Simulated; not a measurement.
The system is GaCo.

```
Ga Co
1.0
     2.87800    0.00000    0.00000
     0.00000    2.87800    0.00000
     0.00000    0.00000    2.87800
Ga Co
1 1
Direct
  0.50000 0.50000 0.50000
  0.00000 0.00000 0.00000
```

| Property | Result |
| --- | --- |
| Program | unnamed code |
| Task | relaxation of cell and atoms |
| Functional | revPBE |
| Potentials or basis | all-electron LAPW, scalar-relativistic |
| Basis error allowed | 0.001 eV/atom |
| k mesh | 9 × 9 × 9 |
| Occupations | methfessel-paxton, width 0.2 eV |
| Spin | collinear spin, random start |
| Starting moments | [0.0, 0.43] μB |
| Hubbard terms | Co d U = 3.5 eV |

At the start: volume 11.92 Å³/atom.

**Question.** Where does the relaxation end?

**Answer.** Over 9 steps the energy falls by 49.0 meV/atom and the volume is 14.00 Å³/atom (+17.4 %); space group Pm-3m (No. 221, to 0.05 Å); moment 1.49 μB per cell.

Step by step:
| step | energy change (eV) | largest force (eV/Å) | volume (Å³) |
| --- | --- | --- | --- |
| 1 | 0.0000 | 0.0000 | 23.84 |
| 2 | -0.0210 | 0.0000 | 24.47 |
| 3 | -0.0330 | 0.0000 | 25.14 |
| 4 | -0.0919 | 0.0000 | 28.93 |
| 5 | -0.0966 | 0.0000 | 28.36 |
| 6 | -0.0979 | 0.0000 | 28.04 |
| 7 | -0.0979 | 0.0000 | 27.99 |
| 8 | -0.0980 | 0.0000 | 27.99 |
| 9 | -0.0980 | 0.0000 | 27.99 |

Final structure:
```cif
data_structure
_symmetry_space_group_name_H-M 'P 1'
_symmetry_Int_Tables_number 1
_cell_length_a 3.0363
_cell_length_b 3.0363
_cell_length_c 3.0363
_cell_angle_alpha 90.000
_cell_angle_beta 90.000
_cell_angle_gamma 90.000
_cell_volume 27.99
loop_
_atom_site_label
_atom_site_type_symbol
_atom_site_fract_x
_atom_site_fract_y
_atom_site_fract_z
_atom_site_occupancy
Ga1 Ga 0.50000 0.50000 0.50000 1
Co1 Co 0.00000 0.00000 0.00000 1
```

Caveat: the magnetic state may not be the lowest; the volume moved by over 15 %; U is the effective U less J, on atomic orbitals that reach past the spheres; the volume moved by +17 % from the deposited cell, more than functionals usually miss; the U is typed as a test and isn't derived for this compound.

Run time: the revPBE+U cell relaxation behind this (2 atoms in its input) took 2.3 min of wall time on 2 threads of Arm Neoverse V2, with a peak memory of 0.48 GiB. The command was `dft run input.yaml --threads 2 --pin off --max-ram 6144MiB --backend cpu --events-out ev --progress --plain --runs-dir out`. The host was shared, and the program was a development build.
